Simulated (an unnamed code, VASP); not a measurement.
**One calculation of LuH2, two programs**

File INCAR:

```
PREC = Accurate
ENCUT = 520
EDIFF = 1E-6
ISMEAR = -1
SIGMA = 0.05
LREAL = False
LASPH = True
NELM = 80
ALGO = Normal
ISIF = 2
LWAVE = False
LCHARG = False
GGA = PS
NBANDS = 20
```

File KPOINTS:

```
regular mesh
0
Gamma
  9 9 9
```

File POSCAR:

```
LuH2
1.0
    0.0000000000      2.5331660486      2.5331660486
    2.5331660486      0.0000000000      2.5331660486
    2.5331660486      2.5331660486      0.0000000000
Lu H
1 2
Direct
    0.0000000000      0.0000000000      0.0000000000
    0.7500000000      0.7500000000      0.7500000000
    0.2500000000      0.2500000000      0.2500000000
```

input.yaml

```yaml
crystal:
  lattice:
    - [0.0, 2.5331660486, 2.5331660486]
    - [2.5331660486, 0.0, 2.5331660486]
    - [2.5331660486, 2.5331660486, 0.0]
  atoms:
    - { symbol: Lu, position: [0.0, 0.0, 0.0] }
    - { symbol: H, position: [0.75, 0.75, 0.75] }
    - { symbol: H, position: [0.25, 0.25, 0.25] }
hamiltonian:
  xc: pbesol
  pseudopotentials: { kind: paw }
kpoints:
  mp_grid: { grid: [9, 9, 9] }
scf:
  occupations: { method: fermi_dirac, width: 0.05 }
output:
  forces: true
  stress: true
  eigenvalues: true
```

Alike in both runs: task single point; functional PBEsol; k mesh 9 × 9 × 9; occupations fermi-dirac, width 0.05 eV; no spin polarisation.

|  | VASP | unnamed code |
| --- | --- | --- |
| version | VASP 6.6.1 | unnamed code |
| potentials or method | VASP PAW PBE potentials, release 64 (Lu, H) | unnamed-code PAW |
| plane-wave cutoff (eV) | 520 | 420 |
| valence electrons in the cell | 27 | 27 |

|  | VASP | unnamed code | unnamed code less VASP |
| --- | --- | --- | --- |
| gap on the k mesh at the Fermi level (eV) | none | none | - |
| pressure (GPa) | -5.4 | -5.6 | -0.16 |

A gap of «none» marks a metal or a gap that the smearing closes.

Caveats: the PAW data sets were made with another functional, which shifts forces and pressure a little (VASP); the PAW data sets come from PBE, with cores solved anew for the run's functional, which leaves a small shift of forces and pressure (unnamed code). Spin-orbit coupling is left out, which matters for the levels of Lu.

Run times:

|  | VASP | unnamed code |
| --- | --- | --- |
| wall time | not given | 0.78 s |
| run on | 1 core | 2 threads |
| processor | Intel Xeon 6975P-C (Granite Rapids) | Arm Neoverse V2 |
| launch command | `mpirun -np 1 vasp_std > vasp.out` | `dft run input.yaml --threads 2 --pin off --max-ram 5632MiB --backend cpu --events-out ev --progress --plain --runs-dir out` |

Each time is that of a single run on a shared host, so it is rough. A time includes anything else that the run computed. The unnamed code was a development build. These times show the scale of the cost.
